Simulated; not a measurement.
Equilibrium volume of SrO by functional

```
CELL_PARAMETERS angstrom
0.00000 2.56980 2.56980
2.56980 0.00000 2.56980
2.56980 2.56980 0.00000
ATOMIC_POSITIONS crystal
Sr 0.00000 0.00000 0.00000
O 0.50000 0.50000 0.50000
```

The cell is COD entry 1100027, as deposited and not checked against the literature; nothing was relaxed. It is an old determination, and later ones may differ.

All-electron LAPW, scalar-relativistic.

Sampling and basis: a Γ-centred 8×8×8 k mesh, Fermi–Dirac smearing of 0.02 eV, basis error target 0.25 meV/atom, no spin polarisation.

With PBE, a Birch–Murnaghan fit over five volumes gives V0 = 17.53 Å³/atom, B0 = 84.6 GPa and B0′ = 4.48. At the listed cell (16.97 Å³/atom) the functionals give these pressures:

```tsv
functional	P (GPa)
PBE	2.92
LDA	-4.17
PBEsol	-0.92
r²SCAN	1.12
```

Taking the stiffness at this cell, B = B0 + B0′P = 97.7 GPa, to hold for all functionals, estimate each one's zero-pressure volume for this shape.

Murnaghan's form from the cell, V0 = V (1 − B0′P/B)^(−1/B0′), gives LDA 16.32, PBEsol 16.81, r²SCAN 17.17 Å³/atom, against 17.53 for PBE; in length, LDA -2.3 %, PBEsol -1.4 %, r²SCAN -0.7 % from PBE. Each functional's own stiffness differs, by 20 to 30 % at times, and the shifts of volume are uncertain by as much.

A second r²SCAN run at V/V(cell) = 0.96 gives 5.52 GPa. Use both r²SCAN points to improve its estimate.

The mean modulus over that step is −ΔP/Δln V = 108 GPa. A Murnaghan curve with the same B0′ through both points has B0 = 93 GPa and V0 = 17.17 Å³/atom, which confirms the first estimate of 17.17.

Timing: 17 timed runs behind this (inputs of 2 atoms) needed 5.8 to 16 s of wall time each (median 5.9 s), on one thread of Intel Xeon Platinum 8488C (Sapphire Rapids), where recorded. Some hosts were shared with other jobs. The program was a development build.
